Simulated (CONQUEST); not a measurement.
**SnSb (Stistaite) under changes of volume**

One of the cells (28.704 Å³/atom); the others are scaled copies at fixed shape and fractional positions:

```
CELL_PARAMETERS angstrom
4.30683 0.00000 0.00000
0.00000 7.45965 0.00000
0.00000 0.00000 10.72124
ATOMIC_POSITIONS crystal
Sb 0.00000 0.00000 0.50000
Sb 0.00000 0.33333 0.16667
Sb 0.00000 0.66667 0.83333
Sb 0.50000 0.16667 0.83333
Sb 0.50000 0.50000 0.50000
Sb 0.50000 0.83333 0.16667
Sn 0.00000 0.00000 0.00000
Sn 0.00000 0.33333 0.66667
Sn 0.00000 0.66667 0.33333
Sn 0.50000 0.16667 0.33333
Sn 0.50000 0.50000 0.00000
Sn 0.50000 0.83333 0.66667
```

| Property | Result |
| --- | --- |
| Program | CONQUEST 1.3 |
| Functional | PBEsol |
| Potentials or basis | PseudoDojo NC PBEsol, DZP, grid of 48 × 72 × 100 points |
| k mesh | 6 × 4 × 3 |
| Occupations | fermi-dirac, width 0.05 eV |
| Spin | no spin polarisation |

```csv
volume (Å³/atom),energy over the lowest point (meV/atom),pressure (GPa),largest force (eV/Å)
26.982,12.85,3.4,0.005
27.556,3.98,1.8,0.011
28.130,0.00,0.4,0.010
28.704,0.97,-0.8,0.004
29.278,6.11,-2.0,0.010
29.852,?,?,?
30.426,26.69,-3.8,0.007
```

Q: What does the run at 29.852 Å³/atom give?

A: Energy over the lowest point 14.83 meV/atom; pressure -2.8 GPa; largest force 0.010 eV/Å.

Worked out: A Birch-Murnaghan fit of order 3 (a polynomial in V^(-2/3)) to the other rows has its minimum at 28.30 Å³/atom with B0 = V·E''(V) = 62 GPa and B' = 5.0 at fixed shape and positions, which overstates the stiffness. It gives 14.75 meV/atom at 29.852 Å³/atom, against the run's 14.83, and -dE/dV = -2.9 GPa, against -2.8.

Energies are extrapolated to zero smearing.

Caveats: the basis of atomic orbitals isn't converged, which shifts pressures, moduli and gaps.

Run times: 7 timed runs behind this (PBEsol equation of state) took 2.2 to 2.5 min of wall time each (median 2.3 min), on one thread of Intel Xeon Platinum 8488C (Sapphire Rapids). Launch command: `OMP_NUM_THREADS=1 Conquest`. The hosts were shared with other jobs.
